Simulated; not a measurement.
## Al: checking an input

We look at Al: a measured crystal structure (space group Fm-3m), with 1 atom per cell. Source: COD entry 4313214; the sample's temperature and pressure aren't taken into account, and it need not be the stable phase.

Level of theory: DFT, r2SCAN, PAW, plane waves, scalar-relativistic in a development build ahead of 0.2.0.

```yaml
crystal:
  lattice:
    - [0.0, 2.02522, 2.02522]
    - [2.02522, 0.0, 2.02522]
    - [2.02522, 2.02522, 0.0]
  atoms:
    - { symbol: Al, position: [0.0, 0.0, 0.0] }
hamiltonian:
  xc: r2scan
  pseudopotentials: { kind: paw }
basis:
  ecutwfc: 500
kpoints:
  mp_grid: { grid: [11, 11, 11] }
scf:
  occupations: { method: fermi, width: 0.1 }
  lower_state_search: "off"
output:
  forces: true
  stress: true
```

Command:
```sh
dft run input.yaml --threads 2 --pin off --max-ram 5120MiB --backend cpu --events-out ev --progress --plain --runs-dir out
```

Machine: 2 threads of AMD EPYC 7R13 Processor (Zen 3) (shared host).

**Question.** Does the program run this input?

**Answer.** No, it refuses it: YAML parse error: error: line 16 column 26: unknown occupation method `fermi` (expected fermi_dirac | gaussian | methfessel_paxton | cold | fixed | tetrahedron | tetrahedron_uncorrected | explicit) [...]

**Question.** What has to change?

**Answer.** The fault: unknown smearing fermi. The method is named fermi_dirac. Without it the same cell converges in 6 iterations, with no gap on the k-mesh.
